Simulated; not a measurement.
Start of a relaxation, 1 Cl2 a cell, flat, over a bridge F-Ca site (CaF2, Fm-3m (No. 225), (1 1 0) face):

```yaml
crystal:
  lattice:
    - [7.73478, 0.00000, 0.00000]
    - [0.00000, 5.46932, 0.00000]
    - [0.00000, 0.00000, 23.80109]
  atoms:
    - { symbol: Ca, position: [0.25000, 0.50000, 0.33612] }
    - { symbol: Ca, position: [0.75000, 0.50000, 0.33612] }
    - { symbol: F, position: [0.50000, 0.75000, 0.33612] }
    - { symbol: F, position: [0.00000, 0.75000, 0.33612] }
    - { symbol: F, position: [0.50000, 0.25000, 0.33612] }
    - { symbol: F, position: [0.00000, 0.25000, 0.33612] }
    - { symbol: Ca, position: [0.50000, 0.00000, 0.41736] }
    - { symbol: Ca, position: [0.00000, 0.00000, 0.41736] }
    - { symbol: F, position: [0.75000, 0.25000, 0.41736] }
    - { symbol: F, position: [0.25000, 0.25000, 0.41736] }
    - { symbol: F, position: [0.75000, 0.75000, 0.41736] }
    - { symbol: F, position: [0.25000, 0.75000, 0.41736] }
    - { symbol: Ca, position: [0.75000, 0.50000, 0.50265] }
    - { symbol: Ca, position: [0.25000, 0.50000, 0.50265] }
    - { symbol: F, position: [0.00000, 0.74877, 0.49868] }
    - { symbol: F, position: [0.50000, 0.74877, 0.49868] }
    - { symbol: F, position: [0.00000, 0.25123, 0.49868] }
    - { symbol: F, position: [0.50000, 0.25123, 0.49868] }
    - { symbol: Ca, position: [0.00000, 0.00000, 0.57402] }
    - { symbol: Ca, position: [0.50000, 0.00000, 0.57402] }
    - { symbol: F, position: [0.25000, 0.23827, 0.58147] }
    - { symbol: F, position: [0.75000, 0.23827, 0.58147] }
    - { symbol: F, position: [0.25000, 0.76173, 0.58147] }
    - { symbol: F, position: [0.75000, 0.76173, 0.58147] }
    - { symbol: Cl, position: [0.62500, 0.11913, 0.73020] }
    - { symbol: Cl, position: [0.54134, 0.46478, 0.73020] }
```

The calculation used an electronic-structure code, DFT PBE+D3(BJ), scalar-relativistic, plane waves, PAW. Plane waves to 420 eV, a k mesh through Γ of 2×3×1 on the computed 26-atom cell and Gaussian smearing (0.05 eV); no spin polarisation. The cell repeats along c with a dipole correction in the vacuum.

Atoms 1, 2, 3, 4, 5, 6, 7, 8, 9, 10, 11, 12 (counted from 1) are held. The cell is fixed. Force threshold 0.04 eV/Å.

**Question.** Where does it end?

**Answer.** The energy falls by 0.255 eV in 27 steps, to:

```xyz
26
Lattice="7.7348 0.0000 0.0000 0.0000 5.4693 0.0000 0.0000 0.0000 23.8011" Properties=species:S:1:pos:R:3 pbc="T T T"
Ca    1.9337    2.7347    8.0000
Ca    5.8011    2.7347    8.0000
F     3.8674    4.1020    8.0000
F     0.0000    4.1020    8.0000
F     3.8674    1.3673    8.0000
F     0.0000    1.3673    8.0000
Ca    3.8674    0.0000    9.9337
Ca    0.0000    0.0000    9.9337
F     5.8011    1.3673    9.9337
F     1.9337    1.3673    9.9337
F     5.8011    4.1020    9.9337
F     1.9337    4.1020    9.9337
Ca    5.8023    2.7517   11.9581
Ca    1.9330    2.7169   11.9381
F     0.0307    4.1086   11.8604
F     3.8349    4.1120   11.8984
F    -0.0138    1.3864   11.8559
F     3.8856    1.3860   11.8617
Ca   -0.0208    0.0177   13.6668
Ca    3.9126    0.0298   13.6983
F     1.9370    1.2449   13.7702
F     5.8090    1.3321   13.8388
F     1.8666    4.0898   13.9003
F     5.8347    4.1912   13.7783
Cl    4.5894    3.0647   17.2357
Cl    3.2027    3.4455   15.7776
```

The end is the local minimum or symmetric point that this start leads to. The slab is only 5.8 Å thick, so the energy isn't converged with thickness.

Cost: 1 run of about 16 core-minutes, on Intel Xeon 6975P-C (Granite Rapids) (shared hosts).